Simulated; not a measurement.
# Nb2N (P-3m1): settings compared

The runs below take Nb2N through relaxation of cell and atoms, single point, with LDA+U, PBE, RPBE.

All numbers are computed with an electronic-structure code; they aren't measurements. Logs are shortened: lines on timing, memory, paths and dates and some standing lists are left out, and cuts for length are marked.

## Step 1: The structure

Symmetry: P-3m1, No. 164, trigonal system. Conventional cell: a = 3.157 Å, b = 3.157 Å, c = 4.857 Å, α = 90.00°, β = 90.00°, γ = 120.00°. Nb (site symmetry 3m) is surrounded by 3 N at 2.18 Å. Around N (site symmetry -3m) lie 6 Nb at 2.18 Å.

The cell comes from a database or a generator and needn't be the stable form of this composition.

## Step 2: Relaxation of cell and atoms, LDA+U

input.yaml reads:

```yaml
crystal:
  lattice:
    - [3.1574200603, 0.0, 0.0]
    - [-1.5787100301, 2.7344059826, 0.0]
    - [0.0, 0.0, 4.856693]
  atoms:
    - { symbol: Nb, position: [0.3333333333, 0.6666666667, 0.74758] }
    - { symbol: Nb, position: [0.6666666667, 0.3333333333, 0.25242] }
    - { symbol: "N", position: [0.0, 0.0, 0.5] }
hamiltonian:
  xc: lda
  pseudopotentials: { kind: paw }
  hubbard: { sites: [{ species: Nb, l: d, u_eff: 8.0 }] }
kpoints:
  mp_grid: { grid: [10, 10, 6] }
scf:
  occupations: { method: fermi_dirac, width: 0.05 }
output:
  forces: true
  stress: true
  eigenvalues: true
relax:
  f_tol: 0.01
  max_steps: 40
  cell: { stress_tol: 0.05 }
```

Potentials or basis: built-in PAW.

On the command line:

```console
dft run input.yaml --threads 2 --pin off --max-ram 5632MiB --backend cpu --events-out ev --progress --plain --runs-dir out
```

The log of the run:

```text
Warning: RAYON_NUM_THREADS=2 ignored (pool sized by the plan → 2); use --threads N
Nb: projections on atomic orbitals take those of the free atom [Ar 3d10] 4s2 4p6 4d4 5s1, of charge +0.00 (hamiltonian.pseudopotentials.projection_atoms); the dataset's partial waves leave at most 4.9e-6 of an orbital's norm unspanned inside its sphere
N: projections on atomic orbitals take those of the free atom [He] 2s2 2p3, of charge +0.00 (hamiltonian.pseudopotentials.projection_atoms); the dataset's partial waves leave at most 9.3e-9 of an orbital's norm unspanned inside its sphere
Engine: dft, aarch64-unknown-linux-gnu
Pseudopotentials: kind: paw
Pseudopotential: Nb, paw, valence charge 13, recommended cutoff 420 eV (normal), Nb.paw
Pseudopotential: N, paw, valence charge 5, recommended cutoff 420 eV (normal), N.paw
Functional definition: SPW92
  exchange = slater_x
  correlation = pw_c
Crystal: 3 atoms, lattice volume = 41.931 Å³
Basis set: ecut = 420 eV, 797 PW (Γ)
Bands: 20, of which v1, the nominal top of the filled ones, is band 16 counted from 1 (15 counted from 0)
Symmetry: 12 space group operations
Space group: P-3m1 (ITA 164), of the structure as read, at distance tolerance 3.5e-5 Å
k-points: 72 of 600
Non-local potential: Nb, projectors of the file, l = 0: 3, l = 1: 2, l = 2: 2, l = 3: 1
Non-local potential: N, projectors of the file, l = 0: 2, l = 1: 2, l = 2: 1
PAW form: soft (Blöchl's): semilocal exchange-correlation on the pseudo side does not see the compensation charge
PAW frozen core: Nb, regenerated for the run's functional, and the local potential with it (the file was generated under x = pbe(κ = 0.804, μ = 0.2195149727645171), c = pbe(β = 0.06672455060314922))
PAW frozen core: N, regenerated for the run's functional, and the local potential with it (the file was generated under x = pbe(κ = 0.804, μ = 0.2195149727645171), c = pbe(β = 0.06672455060314922))
PAW one-centre angular grid: Nb, 590 points (default); XC on 64 Gauss nodes
PAW one-centre angular grid: N, 110 points (default); XC on 64 Gauss nodes
Initial density: superposition of atomic densities (chi_scale 0.1, normalization cell, long waves of neutral atoms under a Hubbard term (reshape's long-wave potential 0.06 eV rms, cloud 2.35 Å wide))
Initial wavefunctions: pseudopotential atomic-orbital guess
Functional: x = slater, c = lda
SCF iter   1: F=—  HF=-9244.152097 eV  |F-HF|=—  |Δ(HF+E_count)|=         —  Δρ=8.91e-2  dr2=4.71e0  ethr=3.10e-3  ⟨swp⟩=5.5  Hψ=6055  notcnv=0
preconditioner: auto → Kerker (q_TF=auto, 2.594 Å⁻¹)  [metal: Δε(μ)=0.011 eV  Ē_g=8.082 eV  σ=0.050 eV  W_gap=0.05  n_scr=10 (ndim 8)  ℏωp=22.2 eV  f_vac=0.000  D(μ)=2.00/eV (n_scr^D=22)]
SCF iter   2: F=—  HF=-9243.065092 eV  |F-HF|=—  |Δ(HF+E_count)|=    1.09e0  Δρ=4.90e-2  dr2=1.43e0  ethr=3.10e-3  ⟨swp⟩=2.0  Hψ=2863  notcnv=0
SCF iter   3: F=—  HF=-9242.690808 eV  |F-HF|=—  |Δ(HF+E_count)|=   3.74e-1  Δρ=1.68e-2  dr2=1.71e-1  ethr=3.10e-3  ⟨swp⟩=2.9  Hψ=2567  notcnv=0
SCF iter   4: F=—  HF=-9242.695184 eV  |F-HF|=—  |Δ(HF+E_count)|=   4.38e-3  Δρ=7.45e-3  dr2=1.90e-2  ethr=5.53e-4  ⟨swp⟩=2.2  Hψ=2589  notcnv=0  defer=3
SCF iter   5: F=—  HF=-9242.771373 eV  |F-HF|=—  |Δ(HF+E_count)|=   7.62e-2  Δρ=7.76e-3  dr2=1.37e-2  ethr=6.13e-5  ⟨swp⟩=3.0  Hψ=2942  notcnv=0  defer=3
SCF iter   6: F=—  HF=-9242.861072 eV  |F-HF|=—  |Δ(HF+E_count)|=   8.97e-2  Δρ=8.59e-3  dr2=1.65e-2  ethr=4.42e-5  ⟨swp⟩=2.4  Hψ=2796  notcnv=0  defer=3
SCF iter   7: F=—  HF=-9242.816212 eV  |F-HF|=—  |Δ(HF+E_count)|=   4.49e-2  Δρ=7.76e-3  dr2=1.12e-2  ethr=4.42e-5  ⟨swp⟩=1.7  Hψ=2028  notcnv=0
SCF iter   8: F=—  HF=-9242.754306 eV  |F-HF|=—  |Δ(HF+E_count)|=   6.19e-2  Δρ=7.43e-3  dr2=1.15e-2  ethr=3.61e-5  ⟨swp⟩=2.4  Hψ=2619  notcnv=0
SCF iter   9: F=—  HF=-9242.678593 eV  |F-HF|=—  |Δ(HF+E_count)|=   7.57e-2  Δρ=6.60e-3  dr2=7.81e-3  ethr=3.61e-5  ⟨swp⟩=2.8  Hψ=2798  notcnv=0  defer=3
SCF iter  10: F=—  HF=-9242.529158 eV  |F-HF|=—  |Δ(HF+E_count)|=   1.49e-1  Δρ=9.69e-3  dr2=2.83e-2  ethr=2.52e-5  ⟨swp⟩=3.1  Hψ=3683  notcnv=0  defer=4
SCF iter  11: F=—  HF=-9242.292502 eV  |F-HF|=—  |Δ(HF+E_count)|=   2.37e-1  Δρ=2.00e-2  dr2=1.27e-1  ethr=2.52e-5  ⟨swp⟩=3.4  Hψ=3792  notcnv=0  defer=2  recentre
SCF iter  12: F=—  HF=-9242.624084 eV  |F-HF|=—  |Δ(HF+E_count)|=   3.32e-1  Δρ=9.78e-3  dr2=3.04e-2  ethr=2.52e-5  ⟨swp⟩=3.2  Hψ=4241  notcnv=0
SCF iter  13: F=—  HF=-9243.001676 eV  |F-HF|=—  |Δ(HF+E_count)|=   3.78e-1  Δρ=1.08e-2  dr2=3.34e-2  ethr=2.52e-5  ⟨swp⟩=3.6  Hψ=4507  notcnv=0
SCF iter  14: F=—  HF=-9243.075704 eV  |F-HF|=—  |Δ(HF+E_count)|=   7.40e-2  Δρ=7.91e-3  dr2=2.19e-2  ethr=2.52e-5  ⟨swp⟩=2.4  Hψ=3380  notcnv=0  defer=1
SCF iter  15: F=—  HF=-9243.045852 eV  |F-HF|=—  |Δ(HF+E_count)|=   2.99e-2  Δρ=5.34e-3  dr2=9.92e-3  ethr=2.52e-5  ⟨swp⟩=2.4  Hψ=3094  notcnv=0  defer=1
SCF iter  16: F=—  HF=-9242.991459 eV  |F-HF|=—  |Δ(HF+E_count)|=   5.44e-2  Δρ=5.93e-3  dr2=6.62e-3  ethr=2.52e-5  ⟨swp⟩=2.3  Hψ=3438  notcnv=0
SCF iter  17: F=—  HF=-9243.073490 eV  |F-HF|=—  |Δ(HF+E_count)|=   8.20e-2  Δρ=2.59e-3  dr2=2.44e-3  ethr=2.14e-5  ⟨swp⟩=2.2  Hψ=3373  notcnv=0  defer=1
SCF iter  18: F=—  HF=-9243.062910 eV  |F-HF|=—  |Δ(HF+E_count)|=   1.06e-2  Δρ=3.02e-3  dr2=2.87e-3  ethr=7.88e-6  ⟨swp⟩=2.2  Hψ=3070  notcnv=0  defer=1  recentre
SCF iter  19: F=—  HF=-9243.073240 eV  |F-HF|=—  |Δ(HF+E_count)|=   1.03e-2  Δρ=1.39e-3  dr2=7.61e-4  ethr=7.88e-6  ⟨swp⟩=2.4  Hψ=2754  notcnv=0
[... 71 lines left out ...]
SCF iter   3: F=—  HF=-9243.186796 eV  |F-HF|=—  |Δ(HF+E_count)|=   4.85e-7  Δρ=2.71e-5  dr2=1.59e-7  ethr=5.70e-10  ⟨swp⟩=4.6  Hψ=4905  notcnv=0
SCF iter   4: F=-9243.186796 eV  HF=-9243.186796 eV  |F-HF|=1.41e-9  |Δ(HF+E_count)|=   2.98e-7  Δρ=7.97e-6  dr2=2.04e-8  ethr=5.12e-10  ⟨swp⟩=5.1  Hψ=5537  notcnv=0
SCF 7 converged in 4 iterations: F = -9243.186796 eV  dr2 = 2.04e-8
relax step   7: F+E_penalty+E_count = -9243.18679624 eV  Δ(F+E_penalty+E_count) = +5.453e-6 eV  max|allowed force component| = 8.246e-4 eV/Å  Δτ_max = 0.0000 Å  P = +0.005 GPa  Ω = 42.500 Å³  energy of the carried Pulay correction = -3.158e-5 eV  (4 SCF iters, dr2 threshold 1.77e-7 eV, accepted)
iter 1 solved again at ethr=3.20e-8 eV; its pass at ethr=3.10e-3 eV (dr2=9.92e-6 eV) is discarded
SCF iter   1: F=—  HF=-9243.186829 eV  |F-HF|=—  |Δ(HF+E_count)|=         —  Δρ=8.72e-6  dr2=2.15e-8  ethr=3.20e-8  ⟨swp⟩=3.3  Hψ=10267  notcnv=0
preconditioner: auto → Kerker (q_TF=auto, 2.589 Å⁻¹)  [metal: Δε(μ)=0.017 eV  Ē_g=7.751 eV  σ=0.050 eV  W_gap=0.08  n_scr=10 (ndim 8)  ℏωp=22.1 eV  f_vac=0.000  D(μ)=1.63/eV (n_scr^D=10)]
SCF iter   2: F=—  HF=-9243.186830 eV  |F-HF|=—  |Δ(HF+E_count)|=   1.06e-6  Δρ=5.74e-6  dr2=1.10e-8  ethr=6.95e-11  ⟨swp⟩=2.1  Hψ=2419  notcnv=0
SCF iter   3: F=—  HF=-9243.186830 eV  |F-HF|=—  |Δ(HF+E_count)|=   6.84e-9  Δρ=1.73e-6  dr2=1.92e-9  ethr=3.55e-11  ⟨swp⟩=2.1  Hψ=1886  notcnv=0
SCF iter   4: F=—  HF=-9243.186830 eV  |F-HF|=—  |Δ(HF+E_count)|=  2.00e-10  Δρ=7.67e-7  dr2=2.19e-10  ethr=6.20e-12  ⟨swp⟩=2.0  Hψ=1967  notcnv=0
SCF iter   5: F=-9243.186830 eV  HF=-9243.186830 eV  |F-HF|=2.18e-11  |Δ(HF+E_count)|=  2.55e-11  Δρ=1.60e-7  dr2=2.54e-11  ethr=1.00e-12  ⟨swp⟩=4.2  Hψ=6761  notcnv=0
SCF 8 converged in 5 iterations: F = -9243.186830 eV  dr2 = 2.54e-11
relax step   8: F+E_penalty+E_count = -9243.18683046 eV  Δ(F+E_penalty+E_count) = -3.422e-5 eV  max|allowed force component| = 7.767e-4 eV/Å  Δτ_max = 0.0000 Å  P = +0.007 GPa  Ω = 42.500 Å³  stress off target by 3.88e-2 GPa  SCF on the basis re-selected at this cell (its energy is not comparable with the rows above)  (5 SCF iters)
basis re-selected at this cell: Δ(F+E_penalty+E_count) = -3.422e-5 eV, ΔP = +0.002 GPa vs the last step (what re-selecting the basis moved, of the pressure what is left beyond the Pulay correction that the steps carried, after the strain that the cell walked since its last selection, with what the two solves' SCF thresholds leave and, on support functions, any second-order correction that the steps lacked; it is no measure of the basis error at this ecutwfc). This SCF's stress stands 3.88e-2 GPa from its target on what of the cell is left free (relax.cell.stress_tol is 5.00e-2 GPa) and its largest allowed force component is 7.77e-4 eV/Å (relax.f_tol is 1.00e-2 eV/Å): within both
SCF converged after 5 iterations
Free energy (F): -9243.186830 eV
Harris-Foulkes:  -9243.186830 eV  (|F-HF|=2.18e-11)
Internal energy: -9243.174057 eV  (E = F + TS)
E sigma→0 (E₀):  -9243.180444 eV
Entropy (-TS):   -0.012773 eV (-4.258 meV/atom)
Fermi energy:    17.897199 eV
--- Per-component energies (eV) ---
  E_band       = -135.879815
  E_kinetic    = 920.703092
  E_local      = -1628.278844  (includes V_loc(G=0)·N_el)
  E_nonlocal   = 293.547677
  E_hartree    = 510.164171
  E_xc         = -408.089461
  E_vxc        = -500.941666  (∫ρ·V_xc dr)
  E_hubbard    = 15.505397  (on-site DFT+U / exact-exchange correction)
  E_vhub       = -0.547343  (the Hubbard potential's part of the band-sum identity)
  E_paw        = -6047.543278  (= ΣΔE_a)
  E_vpaw       = -240.691091  (= ΣTr[D̂ρ^β])
  E_aug_tail   = 0.000099  (compensation charges beyond the density's cutoff)
  E_ewald      = -2900.114342
  E_core_change = 0.931433  (= ΣΔE_core)
  E_smearing   = -0.012773  (= −TS)
  E_closure    = 0.000000  (closes the sum)
  Σ components = -9243.186830   (vs F -9243.186830, Δ=0.00e0)
--- Forces (eV/Å), atoms counted from 1 ---
  atom   1  Nb     0.00000000    -0.00000000    -0.00077666
  atom   2  Nb    -0.00000000     0.00000000     0.00077666
  atom   3  N      0.00000000     0.00000000     0.00000000
  max |Σ_I F_I| component: 1.85e-17 eV/Å
--- Stress (GPa, compression-positive) ---
       -0.008613      -0.000000      -0.000000
       -0.000000      -0.008613      -0.000000
       -0.000000      -0.000000       0.038802
  P = ⅓ Tr σ = 0.0072 GPa (0.072 kbar)
--- Band table (eV; the first three rows and the last of 72) ---
  k-point 0: bands = ["-38.1229", "-38.1040", "-14.2712", "-14.1199", "-14.1199", "-14.0270", "-14.0270", "-13.3329", "1.9926", "9.1297", "13.0200", "13.0200", "13.7863", "14.2211", "17.2441", "18.3275", "18.3275", "19.6335", "19.6335", "19.9304"]
  k-point 1: bands = ["-38.1170", "-38.1021", "-14.2146", "-14.1137", "-14.1137", "-14.0332", "-14.0332", "-13.3996", "2.0277", "9.1662", "12.9923", "12.9923", "13.5017", "14.2982", "17.5656", "18.2484", "18.2484", "19.7030", "19.7030", "20.2408"]
  k-point 2: bands = ["-38.1088", "-38.0959", "-14.0967", "-14.0967", "-14.0604", "-14.0500", "-14.0500", "-13.5738", "2.0960", "9.2655", "12.9386", "12.9386", "12.9671", "14.5653", "18.0776", "18.0776", "18.0889", "20.2041", "20.2041", "20.6612"]
  k-point 71: bands = ["-37.9504", "-37.9499", "-14.6605", "-14.6152", "-14.5048", "-14.4670", "-13.5906", "-13.5786", "2.9365", "11.3670", "11.6420", "12.4404", "15.9878", "16.4504", "17.1279", "17.1578", "18.0571", "19.6361", "21.2678", "21.7108"]
Occupation matrices written to <dir>
--- Relaxed structure (6 steps of the walk, 6 accepted, 2 SCFs on fresh bases) ---
  F+E_penalty+E_count = -9243.18683046 eV   max|allowed force component| = 7.767e-4 eV/Å   (the final SCF, on the basis selected at the relaxed cell)
  cell:  # Å, volume = 42.4995 Å³
    - [3.1042740398631343, -2.8381619658680365e-11, 6.421007271567155e-18]
    - [-1.552137019906988, 2.6883801788442123, 3.388712255748229e-29]
    - [9.876690612458405e-18, 5.7023099837452975e-18, 5.09252688467029]
  atoms:
    - { symbol: Nb, position: [0.3333333333333333, 0.6666666666666667, 0.750228481615468] }
    - { symbol: Nb, position: [0.6666666666666665, 0.3333333333333333, 0.24977151838453185] }
    - { symbol: N, position: [0.0, 0.0, 0.49999999999999994] }
```

Wall time 18 s (2 threads of Arm Neoverse V2, shared host); peak memory 0.39 GiB.

Results:

- Free energy: -9243.1868 eV
- Relaxed volume: 14.17 Å³/atom
- Relaxed cell: a = 3.104 Å, b = 3.104 Å, c = 5.093 Å, α = 90.00°, β = 90.00°, γ = 120.00°
- Space group after relaxing (to 0.05 Å): P-3m1 (No. 164)
- Energy gained by relaxing: 37.6 meV/atom
- Ionic steps: 8
- Pressure after relaxing: 0.0 GPa
- Band gap on the k mesh: none (metal or under the smearing width)

The path:
```
step  energy change (eV)  largest force (eV/Å)  volume (Å³)
   1              0.0000                0.1651        41.93
   2             -0.0947                0.6444        42.74
   3             -0.1094                0.0800        42.68
   4             -0.1103                0.0180        42.54
   5             -0.1105                0.0009        42.48
   6             -0.1128                0.0004        42.48
   7             -0.1128                0.0008        42.50
   8             -0.1129                0.0008        42.50
```

Final structure:
```
Nb N
1.0
     3.10427    0.00000    0.00000
    -1.55214    2.68838    0.00000
     0.00000    0.00000    5.09253
Nb N
2 1
Direct
  0.33333 0.66667 0.75023
  0.66667 0.33333 0.24977
  0.00000 0.00000 0.50000
```

Eigenvalues of the final occupation matrices:
| site | spin | trace | eigenvalues |
| --- | --- | --- | --- |
| site 1 | 1 | 1.97 | 0.26 0.26 0.32 0.32 0.82 |
| site 2 | 1 | 1.97 | 0.26 0.26 0.32 0.32 0.82 |

Caveat: the plane-wave basis is chosen anew once the cell has moved, so the energies of steps on either side of that aren't comparable; U without spin polarisation on a metal has little footing; the PAW data sets come from PBE, with cores solved anew for the run's functional, which leaves a small shift of forces and pressure.

## Step 3: Single point, PBE

input.yaml, as its differences from that of step 2:

```diff
@@ -10,5 +10,4 @@
 hamiltonian:
-  xc: lda
+  xc: pbe
   pseudopotentials: { kind: paw }
-  hubbard: { sites: [{ species: Nb, l: d, u_eff: 8.0 }] }
 kpoints:
@@ -21,5 +20,5 @@
   eigenvalues: true
-relax:
-  f_tol: 0.01
-  max_steps: 40
-  cell: { stress_tol: 0.05 }
+  write_density: true
+  write_potential: true
+  elf: true
+  volumetric_format: npy
```

Potentials or basis: built-in PAW.

On the command line:

```console
dft run input.yaml --threads 2 --pin off --max-ram 5632MiB --backend cpu --events-out ev --progress --plain --runs-dir out
```

It took 1.7 s on 2 threads of Arm Neoverse V2, shared host; peak memory 0.34 GiB.

Results (log left out):

```yaml
Free_energy: -9491.0120 eV
Pressure: -3.4 GPa
Largest_force: 0.237 eV/Å
Band_gap_on_the_k_mesh: none (metal or under the smearing width)
```

Forces in eV/Å, atoms in the order of the input:
```
Nb   0.000  0.000 -0.237
Nb   0.000  0.000  0.237
N    0.000  0.000  0.000
```

Stress tensor (GPa, compression positive):
```
-3.60  0.00  0.00
 0.00 -3.60  0.00
 0.00  0.00 -2.89
```

Levels at points of the mesh, in eV from the Fermi level:
| k point | band 11 | band 12 | band 13 | band 14 | band 15 | band 16 | band 17 | band 18 | band 19 | band 20 |
| --- | --- | --- | --- | --- | --- | --- | --- | --- | --- | --- |
| (0.00, 0.00, 0.00) | -5.71 | -5.71 | -3.28 | -0.39 | -0.30 | -0.30 | 0.09 | 0.09 | 0.67 | 1.18 |
| (0.00, 0.00, -0.50) | -5.87 | -5.87 | -1.93 | -1.76 | -1.07 | -1.07 | 1.76 | 1.76 | 1.88 | 2.26 |
| (0.00, -0.50, 0.00) | -5.85 | -5.71 | -3.90 | -1.99 | -0.88 | 1.59 | 1.93 | 3.08 | 3.08 | 3.61 |
| (0.00, -0.50, -0.50) | -5.88 | -5.60 | -2.81 | -1.52 | -1.29 | 0.32 | 0.71 | 2.41 | 2.79 | 3.14 |

## Step 4: Relaxation of cell and atoms, RPBE

input.yaml, as its differences from that of step 3:

```diff
@@ -10,3 +10,3 @@
 hamiltonian:
-  xc: pbe
+  xc: rpbe
   pseudopotentials: { kind: paw }
@@ -20,5 +20,5 @@
   eigenvalues: true
-  write_density: true
-  write_potential: true
-  elf: true
-  volumetric_format: npy
+relax:
+  f_tol: 0.01
+  max_steps: 40
+  cell: { stress_tol: 0.05 }
```

On the command line:

```console
dft run input.yaml --threads 2 --pin off --max-ram 5632MiB --backend cpu --events-out ev --progress --plain --runs-dir out
```

Run time: 9 s. Hardware: 2 threads of Arm Neoverse V2, shared host; peak memory 0.36 GiB.

It converged, with:

* Free energy: -9506.2159 eV
* Relaxed volume: 14.00 Å³/atom
* Relaxed cell: a = 3.156 Å, b = 3.156 Å, c = 4.866 Å, α = 90.00°, β = 90.00°, γ = 120.00°
* Space group after relaxing (to 0.05 Å): P-3m1 (No. 164)
* Energy gained by relaxing: 0.3 meV/atom
* Ionic steps: 5
* Pressure after relaxing: 0.0 GPa
* Band gap on the k mesh: none (metal or under the smearing width)

The path:
```csv
step,energy change (eV),largest force (eV/Å),volume (Å³)
1,0.0000,0.1334,41.93
2,-0.0008,0.0059,41.97
3,-0.0008,0.0017,42.00
4,-0.0008,0.0004,41.99
5,-0.0009,0.0004,41.99
```

Final structure:
```
Nb N
1.0
     3.15649    0.00000    0.00000
    -1.57824    2.73360    0.00000
     0.00000    0.00000    4.86588
Nb N
2 1
Direct
  0.33333 0.66667 0.74641
  0.66667 0.33333 0.25359
  0.00000 0.00000 0.50000
```

Levels at points of the mesh, in eV from the Fermi level:
| k point | band 12 | band 13 | band 14 | band 15 | band 16 | band 17 | band 18 | band 19 |
| --- | --- | --- | --- | --- | --- | --- | --- | --- |
| (0.00, 0.00, 0.00) | -5.75 | -3.30 | -0.40 | -0.32 | -0.32 | 0.11 | 0.11 | 0.69 |
| (0.00, 0.00, -0.50) | -5.89 | -1.90 | -1.80 | -1.06 | -1.06 | 1.74 | 1.74 | 1.87 |
| (0.00, -0.50, 0.00) | -5.71 | -3.88 | -1.98 | -0.88 | 1.60 | 1.94 | 3.06 | 3.06 |
| (0.00, -0.50, -0.50) | -5.63 | -2.83 | -1.52 | -1.29 | 0.36 | 0.75 | 2.40 | 2.76 |

Caveat: the plane-wave basis is chosen anew once the cell has moved, so the energies of steps on either side of that aren't comparable; the PAW data sets come from PBE, with cores solved anew for the run's functional, which leaves a small shift of forces and pressure.

## Step 5: Summary

```csv
task,level,U,cell,hubbard projectors,double counting,gap on the mesh (eV),pressure (GPa),relaxed volume (Å³/atom)
relaxation of cell and atoms,LDA+U,Nb d U = 8 eV,relaxed,ortho-atomic (the default),fll (the default),none,0.0,14.17
single point,PBE,-,as given,-,-,none,-3.4,-
relaxation of cell and atoms,RPBE,-,relaxed,-,-,none,0.0,14.00
```

Alike in all rows: potentials or basis built-in PAW; no spin polarisation; k mesh 10 × 10 × 6; cutoff (eV) 420; smearing fermi-dirac 0.05 eV.

Caveats: the plane-wave basis is chosen anew once the cell has moved, so the energies of steps on either side of that aren't comparable (some runs); the PAW data sets come from PBE, with cores solved anew for the run's functional, which leaves a small shift of forces and pressure (some runs); U without spin polarisation on a metal has little footing (some runs).

Absolute energies hang on the potentials; compare differences alone.
